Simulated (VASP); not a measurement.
# MgO2 (R-3m) in VASP: notebook

One crystal, MgO2, is run at these levels: r2SCAN; tasks: single point.

Program: VASP 6.6.1. These are calculated values, not measurements. Logs are shortened: lines on timing, memory, paths and dates and some standing lists are left out, and cuts for length are marked.

### Step 1. The structure

It takes space group R-3m (No. 166, trigonal). The conventional cell has a = 3.210 Å, b = 3.210 Å, c = 10.482 Å, α = 90.00°, β = 90.00°, γ = 120.00°. Around Mg (site symmetry -3m) lie 6 O at 2.11 Å. O (site symmetry 3m) is surrounded by 1 O at 1.49 Å.

The cell comes from a database or a generator and needn't be the stable form of this composition.

### Step 2. Single point, r2SCAN

INCAR

```
SYSTEM = MgO2
PREC = Normal
ENCUT = 460
EDIFF = 1E-6
ISMEAR = 0
SIGMA = 0.05
LREAL = .FALSE.
LASPH = .TRUE.
NELM = 100
ALGO = Normal
ISIF = 2
LWAVE = .FALSE.
LCHARG = .FALSE.
METAGGA = R2SCAN
LMIXTAU = .TRUE.
NBANDS = 14
ADDGRID = .FALSE.
```

KPOINTS

```
Automatic mesh
0
G
  4 4 4
  0 0 0
```

POSCAR

```
MgO2
1.0
    1.6047610160      0.9265092046      3.4939788749
   -1.6047610160      0.9265092046      3.4939788749
    0.0000000000     -1.8530184092      3.4939788749
Mg O
1 2
Direct
    0.0000000000      0.0000000000      0.0000000000
    0.5712140000      0.5712140000      0.5712140000
    0.4287860000      0.4287860000      0.4287860000
```

Potentials or basis: VASP PAW PBE potentials, release 64 (Mg, O).

Run with:

```sh
> cat potpaw_PBE.64/Mg/POTCAR potpaw_PBE.64/O/POTCAR > POTCAR
> mpirun -np 1 vasp_std > vasp.out
```

OUTCAR:

```text
SYSTEM = MgO2
   PREC = Normal
   ENCUT = 460
   EDIFF = 1E-6
   ISMEAR = 0
   LREAL = .FALSE.
   LASPH = .TRUE.
   NELM = 100
   ISIF = 2
   METAGGA = R2SCAN

 Found     13 irreducible k-points:

 Following reciprocal coordinates:
            Coordinates               Weight
  0.000000  0.000000  0.000000      1.000000
  0.250000 -0.000000  0.000000      6.000000
  0.500000 -0.000000  0.000000      3.000000
  0.250000  0.250000  0.000000      6.000000
  0.500000  0.250000  0.000000     12.000000
 -0.250000  0.250000  0.000000      6.000000
   k-points           NKPTS =     13   k-points in BZ     NKDIM =     13   number of bands    NBANDS=     14
   number of dos      NEDOS =    301   number of ions     NIONS =      3
   total plane-waves  NPLWV =  13824
   dimension x,y,z NGX =    24 NGY =   24 NGZ =   24
   dimension x,y,z NGXF=    48 NGYF=   48 NGZF=   48
   ions per type =               1   2
   NGX,Y,Z   is equivalent  to a cutoff of  10.09, 10.09, 10.09 a.u.
   NGXF,Y,Z  is equivalent  to a cutoff of  20.18, 20.18, 20.18 a.u.
 SYSTEM =  MgO2
   PREC   = normal    normal or accurate (medium, high low for compatibility)
   ISTART =      0    job   : 0-new  1-cont  2-samecut
   ICHARG =      2    charge: 1-file 2-atom 10-const
   ISPIN  =      1    spin polarized calculation?
   LNONCOLLINEAR =      F non collinear calculations
   LSORBIT =      F    spin-orbit coupling
   LASPH  =      T    aspherical Exc in radial PAW
   ENCUT  =  460.0 eV  33.81 Ry    5.81 a.u.   6.92  6.92  6.92*2*pi/ulx,y,z
   NELM   =    100;   NELMIN=  2; NELMDL= -5     # of ELM steps
   EDIFF  = 0.1E-05   stopping-criterion for ELM
   LREAL  =      F    real-space projection
   EDIFFG = 0.1E-04   stopping-criterion for IOM
   NSW    =      0    number of steps for IOM
   IBRION =     -1    ionic relax: 0-MD 1-quasi-New 2-CG
   NFREE  =      0    steps in history (QN), initial steepest desc. (CG)
   ISIF   =      2    stress and relaxation
   ISYM   =      2    0-nonsym 1-usesym 2-fastsym
   POTIM  = 0.5000    time-step for ionic-motion
   TEBEG  =    0.0;   TEEND  =   0.0 temperature during run
   PSTRESS=    0.0 pullay stress
   NELECT =      14.0000    total number of electrons
   NUPDOWN=      -1.0000    fix difference up-down
   EMIN   =  10.00;   EMAX   =-10.00  energy-range for DOS
   EFERMI =   0.00;   METHOD = LEGACY
   ISMEAR =     0;   SIGMA  =   0.05  broadening in eV -4-tet -1-fermi 0-gaus
   EFERMI_NEDOS =   21; number of points for ismear=-14 and -15
   IALGO  =     38    algorithm
   IMIX   =      4    mixing-type and parameters
     AMIX     =   0.40;   BMIX     =  1.00
     AMIX_MAG =   1.60;   BMIX_MAG =  1.00
  volume/ion in A,a.u.               =      10.39        70.11
  Fermi-wavevector in a.u.,A,eV,Ry     =   1.253739  2.369222 21.386457  1.571860
  Thomas-Fermi vector in A             =   2.387577
   LORBIT       =      0    0 simple, 1 ext, 2 COOP (PROOUT), +10 PAW based schemes
   METAGGA = R2SCAN    functional components
   LHFCALC =     F    Hartree Fock is set to
   AEXX    =    0.0000 exact exchange contribution
   IVDW    =     0    specifies the selected vdW correction
   LEPSILON=     F    determine dielectric tensor
   LRPA    =     F    only Hartree local field effects (RPA)
 non-spin polarized calculation
 Gauss-broadening in eV      SIGMA  =   0.05
  energy-cutoff  :      460.00
  volume of cell :       31.17
 maximum number of plane-waves:       715
   NGX = 13   NGY = 13   NGZ = 13

 number of electron      14.0000006 magnetization

 Free energy of the ion-electron system (eV)
  ---------------------------------------------------
  ext. energy  EPLUGINS =         0.00000000
  ---------------------------------------------------
  free energy    TOTEN  =       -21.55205639 eV

  energy without entropy =      -21.55205639  energy(sigma->0) =      -21.55205639

 E-fermi :   2.5308     XC(G=0): -10.7477

 val. band max:        2.2263440510   @ k =   0.5000   0.5000   0.5000
 cond. band min:       5.1445600138   @ k =   0.5000   0.5000   0.5000
 fundamental gap:      2.9182159629
 Fermi energy:         2.5308254691

 k-point     1 :       0.0000    0.0000    0.0000
  band No.  band energies     occupation
      1     -20.0373      2.00000
      2     -13.2026      2.00000
      3      -5.3119      2.00000
      4      -1.1906      2.00000
      5      -1.1906      2.00000
      6       1.4043      2.00000
      7       1.4043      2.00000
      8       7.5183      0.00000
      9       7.8095      0.00000
     10      15.3520      0.00000
     11      17.4289      0.00000
     12      18.0418      0.00000
     13      18.0418      0.00000
     14      19.9604      0.00000

 k-point     2 :       0.2500   -0.0000    0.0000
  band No.  band energies     occupation
      1     -19.7990      2.00000
      2     -13.3447      2.00000
      3      -4.9352      2.00000
      4      -2.5067      2.00000
      5      -1.3619      2.00000
      6       1.1517      2.00000
      7       1.1768      2.00000
      8       7.5118      0.00000
      9       9.6181      0.00000
     10      14.8942      0.00000
     11      15.6768      0.00000
     12      17.8500      0.00000
     13      18.3914      0.00000
     14      19.7163      0.00000

 k-point     3 :       0.5000   -0.0000    0.0000
  band No.  band energies     occupation
      1     -19.5446      2.00000
      2     -13.4933      2.00000
      3      -4.3281      2.00000
      4      -3.8686      2.00000
      5      -1.5237      2.00000
      6       0.9571      2.00000
      7       1.1089      2.00000
      8       7.1016      0.00000
      9      11.6504      0.00000
     10      13.4113      0.00000
     11      15.8151      0.00000
     12      17.4454      0.00000
     13      18.0679      0.00000
     14      20.7317      0.00000

 k-point     4 :       0.2500    0.2500    0.0000
  band No.  band energies     occupation
      1     -19.7329      2.00000
      2     -13.5891      2.00000
      3      -4.5508      2.00000
      4      -2.2061      2.00000
      5      -1.7585      2.00000
      6       0.6960      2.00000
      7       1.7964      2.00000
      8       7.0013      0.00000
      9       9.9291      0.00000
     10      14.3390      0.00000
     11      14.9915      0.00000
     12      17.9666      0.00000
     13      18.7358      0.00000
     14      20.1368      0.00000

 k-point     5 :       0.5000    0.2500    0.0000
  band No.  band energies     occupation
      1     -19.4873      2.00000
      2     -13.6958      2.00000
      3      -4.0287      2.00000
      4      -3.2842      2.00000
      5      -2.1738      2.00000
      6       0.4926      2.00000
      7       1.5090      2.00000
      8       6.8179      0.00000
      9      12.3352      0.00000
     10      13.2859      0.00000
     11      15.5178      0.00000
     12      17.4164      0.00000
     13      18.3378      0.00000
     14      20.6455      0.00000

 k-point     6 :      -0.2500    0.2500    0.0000
  band No.  band energies     occupation
      1     -19.5595      2.00000
      2     -13.4490      2.00000
      3      -4.6819      2.00000
      4      -2.8847      2.00000
      5      -2.1458      2.00000
      6       0.8170      2.00000
      7       0.8804      2.00000
      8       7.2955      0.00000
      9      11.9260      0.00000
     10      13.8547      0.00000
     11      16.2980      0.00000
     12      17.5092      0.00000
     13      18.0664      0.00000
     14      20.2891      0.00000

 [... further k-points ...]

------------------------ aborting loop because EDIFF is reached ----------------------------------------

  FORCE on cell =-STRESS in cart. coord.  units (eV):
  Direction    XX          YY          ZZ          XY          YZ          ZX
  --------------------------------------------------------------------------------------
  -------------------------------------------------------------------------------------
  Total       -1.3559139     -1.3559139     -1.2147658      0.0000000      0.0000000      0.0000000
  in kB      -69.6965140    -69.6965140    -62.4412379      0.0000000      0.0000000      0.0000000
  external PRESSURE =     -67.2780886 kB  Pullay stress =       0.0000000 kB

 VOLUME and BASIS-vectors are now :
 -----------------------------------------------------------------------------
  energy-cutoff  :      460.00
  volume of cell :       31.17
      direct lattice vectors                 reciprocal lattice vectors
     1.604761016  0.926509205  3.493978875     0.311572873  0.179886682  0.095402218
    -1.604761016  0.926509205  3.493978875    -0.311572873  0.179886682  0.095402218
     0.000000000 -1.853018409  3.493978875     0.000000000 -0.359773364  0.095402218

 POSITION                                       TOTAL-FORCE (eV/Angst)
 -----------------------------------------------------------------------------------
      0.00000      0.00000      0.00000         0.000000     -0.000000     -0.000000
      0.00000      0.00000      5.98743         0.000000     -0.000000      0.041195
      0.00000      0.00000      4.49451         0.000000      0.000000     -0.041195
 -----------------------------------------------------------------------------------
    total drift:                                0.000000     -0.000000      0.000000

  FREE ENERGIE OF THE ION-ELECTRON SYSTEM (eV)
  ---------------------------------------------------
  free  energy   TOTEN  =       -21.5520563946 eV

  energy  without entropy=      -21.5520563946  energy(sigma->0) =      -21.55205639
```

Run time: 11 s. Hardware: 1 thread of Intel Xeon 6975P-C (Granite Rapids), shared host; peak memory 0.14 GiB.

The run converged, but some of its settings lie outside the range that counts as converged, so its numbers aren't taken as properties of the crystal.

What came out:

- Free energy: -21.5521 eV
- Pressure: -6.7 GPa
- Largest force: 0.041 eV/Å
- Band gap on the k mesh: 2.92 eV, direct

Caveat: the k mesh is coarse (spacing up to 0.58 Å⁻¹), so the values aren't converged; the cutoff is under 1.25 times the usual one of these potentials, so pressure, stress and relaxed cells hold a basis-set (Pulay) error; the PAW data sets were made with another functional, which shifts forces and pressure a little.

### Step 3. Single point, r2SCAN

INCAR is that of step 2.

KPOINTS is that of step 2.

POSCAR

```
MgO2
1.0
    1.6047610160      0.9265092046      3.4939788749
   -1.6047610160      0.9265092046      3.4939788749
    0.0000000000     -1.8530184092      3.4939788749
Mg O
1 2
Direct
   -0.0073000000      0.0008120000      0.0133860000
    0.5677670000      0.5546040000      0.5878110000
    0.4081100000      0.4159990000      0.4336070000
```

Potentials or basis: VASP PAW PBE potentials, release 64 (Mg, O).

Run with:

```sh
> cat potpaw_PBE.64/Mg/POTCAR potpaw_PBE.64/O/POTCAR > POTCAR
> mpirun -np 1 vasp_std > vasp.out
```

Wall time 21 s (1 thread of Intel Xeon 6975P-C (Granite Rapids), shared host); peak memory 0.14 GiB.

The run converged, but some of its settings lie outside the range that counts as converged, so its numbers aren't taken as properties of the crystal.

What came out:

```yaml
Free_energy: -21.4447 eV
Pressure: -7.7 GPa
Largest_force: 2.042 eV/Å
Band_gap_on_the_k_mesh: 2.22 eV, direct
```

Caveat: the k mesh is coarse (spacing up to 0.58 Å⁻¹), so the values aren't converged; the cutoff is under 1.25 times the usual one of these potentials, so pressure, stress and relaxed cells hold a basis-set (Pulay) error; the PAW data sets were made with another functional, which shifts forces and pressure a little.

### Step 4. Single point, r2SCAN

INCAR, as its differences from that of step 3:

```diff
@@ -1,3 +1,3 @@
 SYSTEM = MgO2
-PREC = Normal
+PREC = Accurate
 ENCUT = 460
@@ -6,3 +6,3 @@
 SIGMA = 0.05
-LREAL = .FALSE.
+LREAL = Auto
 LASPH = .TRUE.
```

KPOINTS is that of step 3.

POSCAR

```
MgO2
1.0
    1.6047610160      0.9265092046      3.4939788749
   -1.6047610160      0.9265092046      3.4939788749
    0.0000000000     -1.8530184092      3.4939788749
Mg O
1 2
Direct
    0.0000000000      0.0000000000      0.0000000000
    0.5712140000      0.5712140000      0.5712140000
    0.4287860000      0.4287860000      0.4287860000
```

Potentials or basis: VASP PAW PBE potentials, release 64 (Mg, O).

Run with:

```sh
> cat potpaw_PBE.64/Mg/POTCAR potpaw_PBE.64/O/POTCAR > POTCAR
> mpirun -np 1 vasp_std > vasp.out
```

OUTCAR:

```text
SYSTEM = MgO2
   PREC = Accurate
   ENCUT = 460
   EDIFF = 1E-6
   ISMEAR = 0
   LREAL = Auto
   LASPH = .TRUE.
   NELM = 100
   ISIF = 2
   METAGGA = R2SCAN

 Found     13 irreducible k-points:

 Following reciprocal coordinates:
            Coordinates               Weight
  0.000000  0.000000  0.000000      1.000000
  0.250000 -0.000000  0.000000      6.000000
  0.500000 -0.000000  0.000000      3.000000
  0.250000  0.250000  0.000000      6.000000
  0.500000  0.250000  0.000000     12.000000
 -0.250000  0.250000  0.000000      6.000000
[... 182 lines left out ...]
  --------------------------------------------------------------------------------------
  -------------------------------------------------------------------------------------
  Total       -1.3549821     -1.3549821     -1.2092856      0.0000000      0.0000000      0.0000000
  in kB      -69.6486218    -69.6486218    -62.1595455      0.0000000      0.0000000      0.0000000
  external PRESSURE =     -67.1522631 kB  Pullay stress =       0.0000000 kB

 VOLUME and BASIS-vectors are now :
 -----------------------------------------------------------------------------
  energy-cutoff  :      460.00
  volume of cell :       31.17
      direct lattice vectors                 reciprocal lattice vectors
     1.604761016  0.926509205  3.493978875     0.311572873  0.179886682  0.095402218
    -1.604761016  0.926509205  3.493978875    -0.311572873  0.179886682  0.095402218
     0.000000000 -1.853018409  3.493978875     0.000000000 -0.359773364  0.095402218

 POSITION                                       TOTAL-FORCE (eV/Angst)
 -----------------------------------------------------------------------------------
      0.00000      0.00000      0.00000         0.000000      0.000000     -0.000000
      0.00000      0.00000      5.98743         0.000000     -0.000000      0.044163
      0.00000      0.00000      4.49451         0.000000      0.000000     -0.044163
 -----------------------------------------------------------------------------------
    total drift:                               -0.000000      0.000000      0.000000

  FREE ENERGIE OF THE ION-ELECTRON SYSTEM (eV)
  ---------------------------------------------------
  free  energy   TOTEN  =       -21.5518361359 eV

  energy  without entropy=      -21.5518361359  energy(sigma->0) =      -21.55183614
```

Wall time 22 s (1 thread of Intel Xeon 6975P-C (Granite Rapids), shared host); peak memory 0.16 GiB.

These settings aren't checked as converged: the numbers below hold their error.

Results:

| Property | Result |
| --- | --- |
| Free energy | -21.5518 eV |
| Pressure | -6.7 GPa |
| Largest force | 0.044 eV/Å |
| Band gap on the k mesh | 2.92 eV, direct |

Caveat: the k mesh is coarse (spacing up to 0.58 Å⁻¹), so the values aren't converged; the cutoff is under 1.25 times the usual one of these potentials, so pressure, stress and relaxed cells hold a basis-set (Pulay) error; the PAW data sets were made with another functional, which shifts forces and pressure a little.

### Step 5. Single point, r2SCAN

INCAR is that of step 4.

KPOINTS is that of step 4.

POSCAR

```
MgO2
1.0
    1.6047610160      0.9265092046      3.4939788749
   -1.6047610160      0.9265092046      3.4939788749
    0.0000000000     -1.8530184092      3.4939788749
Mg O
1 2
Direct
   -0.0073000000      0.0008120000      0.0133860000
    0.5677670000      0.5546040000      0.5878110000
    0.4081100000      0.4159990000      0.4336070000
```

Run with:

```sh
> cat potpaw_PBE.64/Mg/POTCAR potpaw_PBE.64/O/POTCAR > POTCAR
> mpirun -np 1 vasp_std > vasp.out
```

Run time: 52 s. Hardware: 1 thread of Intel Xeon 6975P-C (Granite Rapids), shared host; peak memory 0.16 GiB.

The run converged, but some of its settings lie outside the range that counts as converged, so its numbers aren't taken as properties of the crystal.

What came out:

```
Free energy            : -21.4446 eV
Pressure               : -7.7 GPa
Largest force          : 2.042 eV/Å
Band gap on the k mesh : 2.21 eV, direct
```

Caveat: the k mesh is coarse (spacing up to 0.58 Å⁻¹), so the values aren't converged; the cutoff is under 1.25 times the usual one of these potentials, so pressure, stress and relaxed cells hold a basis-set (Pulay) error; the PAW data sets were made with another functional, which shifts forces and pressure a little.

### Step 6. Single point, r2SCAN

INCAR, as its differences from that of step 5:

```diff
@@ -3,6 +3,6 @@
 ENCUT = 460
-EDIFF = 1E-6
+EDIFF = 0.01
 ISMEAR = 0
 SIGMA = 0.05
-LREAL = Auto
+LREAL = .FALSE.
 LASPH = .TRUE.
```

KPOINTS is that of step 5.

POSCAR

```
MgO2
1.0
    1.6047610160      0.9265092046      3.4939788749
   -1.6047610160      0.9265092046      3.4939788749
    0.0000000000     -1.8530184092      3.4939788749
Mg O
1 2
Direct
    0.0000000000      0.0000000000      0.0000000000
    0.5712140000      0.5712140000      0.5712140000
    0.4287860000      0.4287860000      0.4287860000
```

Potentials or basis: VASP PAW PBE potentials, release 64 (Mg, O).

Run with:

```sh
> cat potpaw_PBE.64/Mg/POTCAR potpaw_PBE.64/O/POTCAR > POTCAR
> mpirun -np 1 vasp_std > vasp.out
```

Wall time 14 s (1 thread of Intel Xeon 6975P-C (Granite Rapids), shared host); peak memory 0.16 GiB.

The run converged, but some of its settings lie outside the range that counts as converged, so its numbers aren't taken as properties of the crystal.

What came out:

```yaml
Free_energy: -21.5492 eV
Pressure: -5.6 GPa
Band_gap_on_the_k_mesh: 2.92 eV, direct
```

Caveat: the k mesh is coarse (spacing up to 0.58 Å⁻¹), so the values aren't converged; the cutoff is under 1.25 times the usual one of these potentials, so pressure, stress and relaxed cells hold a basis-set (Pulay) error; the PAW data sets were made with another functional, which shifts forces and pressure a little.
